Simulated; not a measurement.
Runs of the program on Mo2C. It takes space group P-3m1 (No. 164, trigonal). Conventional cell: a = 3.056 Å, b = 3.056 Å, c = 4.639 Å, α = 90.00°, β = 90.00°, γ = 120.00°. Mo (site symmetry 3m) has 3 C at 2.11 Å as nearest neighbours. C (site symmetry -3m) has 6 Mo at 2.11 Å as nearest neighbours. The cell comes from a database or a generator and needn't be the stable form of this composition.

```csv
task,level,U,cell,cutoff (eV),points for each segment of the path,hubbard projectors,double counting,gap on the mesh (eV),pressure (GPa),largest force (eV/Å)
relaxation of cell and atoms,r2SCAN,-,relaxed,500,-,-,-,none,0.0,-
band structure,PBEsol+U,Mo d U = 1 eV,as given,420,14,ortho-atomic (the default),fll (the default),none,(a),0.12
band structure,LDA,-,as given,420,14,-,-,none,-10.6,0.23
band structure,PBEsol+U,Mo d U = 6 eV,as given,420,14,ortho-atomic (the default),fll (the default),none,-5.4,0.12
```

Alike in all rows: potentials or basis built-in PAW; no spin polarisation; k mesh 10 × 10 × 6; smearing fermi-dirac 0.05 eV.

Fill in the values left out.

(a) -5.9.

Caveats: the PAW data sets come from PBE, with cores solved anew for the run's functional, which leaves a small shift of forces and pressure; U without spin polarisation on a metal has little footing (some runs); the U is typed as a test and isn't derived for this compound (some runs); the plane-wave basis is chosen anew once the cell has moved, so the energies of steps on either side of that aren't comparable (some runs).

A k mesh can miss the band edges, and the runs leave out spin-orbit coupling on Mo.

A gap of «none» marks a metal or a gap under the smearing width.

Not every run made on this cell is shown here.

Wall-clock times with 3 atoms in the input: LDA band structure, 3 s on 2 threads of AMD EPYC 7R43 (Zen 3); PBEsol+U band structure (2 runs), 7 to 7.8 s each on 2 threads of AMD EPYC (Zen 3); r2SCAN cell relaxation, 9.2 s on 2 threads of Intel Xeon 6975P-C (Granite Rapids). Launch command: `dft run input.yaml --threads 2 --pin off --max-ram 5632MiB --backend cpu --events-out ev --progress --plain --runs-dir out`. This isn't a like-for-like benchmark. The hosts were shared with other jobs. The program was a development build.
